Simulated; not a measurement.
Debugging a calculation of Hf2Si

The input below was meant for crystalline Hf2Si, with PBE, plane waves and PAW.

```yaml
crystal:
  lattice:
    - [-3.275352224, 3.275352224, 2.582823393]
    - [3.275352224, -3.275352224, 2.582823393]
    - [3.275352224, 3.275352224, -2.582823393]
  atoms:
    - { symbol: Hf, position: [0.84351362, 0.65648638, 0.5] }
    - { symbol: Hf, position: [0.34351362, 0.84351362, 0.18702724] }
    - { symbol: Hf, position: [0.15648638, 0.34351362, 0.5] }
    - { symbol: Hf, position: [0.65648638, 0.15648638, 0.81297276] }
    - { symbol: Si, position: [0.75, 0.75, 0.0] }
    - { symbol: Si, position: [0.25, 0.25, 0.0] }
basis:
  ecutwfc: 420
kpoints:
  mp_grid: { grid: [10, 10, 10] }
hamiltonian:
  xc: hse
scf:
  occupations: { method: gaussian, width: 0.1 }
output:
  forces: true
  stress: true
  eigenvalues: true
```

Command:

```bash
dft run input.yaml --threads 1 --pin off --max-ram 2560MiB --backend cpu --events-out ev --progress --plain --runs-dir out
```

Output, shortened:

```text
Error: YAML parse error: error: line 18 column 7: hamiltonian.xc: unknown variant `hse`, expected one of `lda`, `lda-pw`, `pw92`, `pbe`, `pbesol`, `rpbe`, `revpbe`, `blyp`, `pbe0`, `revpbe0`, `b3lyp`, `b3lyp5`, `hse06`, `wpbeh`, `hiss`, `lc_wpbe`, `cam_b3lyp`, `hf`, `r2scan`, `r2scanh`, `r2scan0`, `r2scan50`
  --> <input>:18:7
   |
16 |   mp_grid: { grid: [10, 10, 10] }
17 | hamiltonian:
18 |   xc: hse
   |       ^ hamiltonian.xc: unknown variant `hse`, expected one of `lda`, `lda-pw`, `pw92`, `pbe`, `pbesol`, `rpbe`, `revpbe`, `blyp`, `pbe0`, `revpbe0`, `b3lyp`, `b3lyp5`, `hse06`, `wpbeh`, `hiss`, `lc_wpbe`, `cam_b3lyp`, `hf`, `r2scan`, `r2scanh`, `r2scan0`, `r2scan50`
19 | scf:
20 |   occupations: { method: gaussian, width: 0.1 }
   |
```

Task: Which fault does the input hold?
A. Too few SCF iterations allowed
B. Starting moments far too small
C. Fixed occupations on a metal
D. A functional's name that the program doesn't know
E. An unconverged density accepted at the iteration limit

Result: D. The name isn't in the program's list. The cure is a listed name.

The change to the input:

```diff
 hamiltonian:
-  xc: hse
+  xc: pbe
```

Result of the mended run: a largest force of 0.056 eV/Å, no gap.

Time of the mended run: 36 s on 1 thread of Intel(R) Xeon(R) Platinum 8488C (Sapphire Rapids), on a shared host, peak memory 0.8 GiB.